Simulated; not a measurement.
EuZn2Sb2:

```xyz
5
Lattice="4.5109 0.0000 0.0000 -2.2554 3.9065 0.0000 0.0000 0.0000 7.5225" Properties=species:S:1:pos:R:3 pbc="T T T"
Eu    0.0000    0.0000    0.0000
Sb    0.0000    2.6043    2.0117
Sb    2.2554    1.3022    5.5108
Zn    0.0000    2.6043    4.8031
Zn    2.2554    1.3022    2.7194
```

The cell is a database's computed one.

```yaml
Program: an electronic-structure code
Task: relaxation of cell and atoms
Functional: PBEsol
Dispersion: D3(BJ)
Potentials_or_basis: built-in PAW
Cutoff: "420 eV (not typed: the program's choice for these potentials)"
k_mesh: 7 × 7 × 4
Occupations: fermi-dirac, width 0.05 eV
Spin: collinear spin, ferromagnetic start
Starting_moments: "[7.0, 0.0, 0.0, 0.0, 0.0] μB"
```

At the start: volume 26.51 Å³/atom.

Question: How do energy, volume and symmetry change on relaxing?

Answer: It ends after 6 steps and the volume is 23.97 Å³/atom (-9.6 %); space group P-3m1 (No. 164, to 0.05 Å); moment 6.92 μB per cell.

Step by step:
| step | energy change (eV) | largest force (eV/Å) | volume (Å³) |
| --- | --- | --- | --- |
| 1 | 0.0000 | 0.0795 | 132.56 |
| 2 | -0.1891 | 0.1497 | 117.42 |
| 3 | -0.2114 | 0.0750 | 120.51 |
| 4 | -0.2154 | 0.0347 | 120.09 |
| 5 | -0.2161 | 0.0038 | 119.83 |
| 6 | -0.2113 | 0.0042 | 119.83 |

Final structure:
```
Eu Sb Zn
1.0
     4.42305    0.00000    0.00000
    -2.21152    3.83047    0.00000
     0.00000    0.00000    7.07287
Eu Sb Zn
1 2 2
Direct
  0.00000 0.00000 0.00000
  0.33333 0.66667 0.26042
  0.66667 0.33333 0.73958
  0.33333 0.66667 0.64478
  0.66667 0.33333 0.35522
```

Caveat: the plane-wave basis is chosen anew once the cell has moved, so the energies of steps on either side of that aren't comparable; a cell with one magnetic atom can't hold antiferromagnetic order, which such compounds often take; without U or exact exchange the f levels are misplaced, which can close gaps and shift moments and volumes; pairwise dispersion overbinds metals, which lowers pressure and volume; the PAW data sets come from PBE, with cores solved anew for the run's functional, which leaves a small shift of forces and pressure.

Cost: the PBEsol+D3(BJ) cell relaxation behind this (5 atoms in its input) needed 63 s of wall time on 2 threads of Intel Xeon 6975P-C (Granite Rapids), with a peak memory of 0.69 GiB. Command: `dft run input.yaml --threads 2 --pin off --max-ram 5632MiB --backend cpu --events-out ev --progress --plain --runs-dir out`. The host was shared, and the program was a development build.
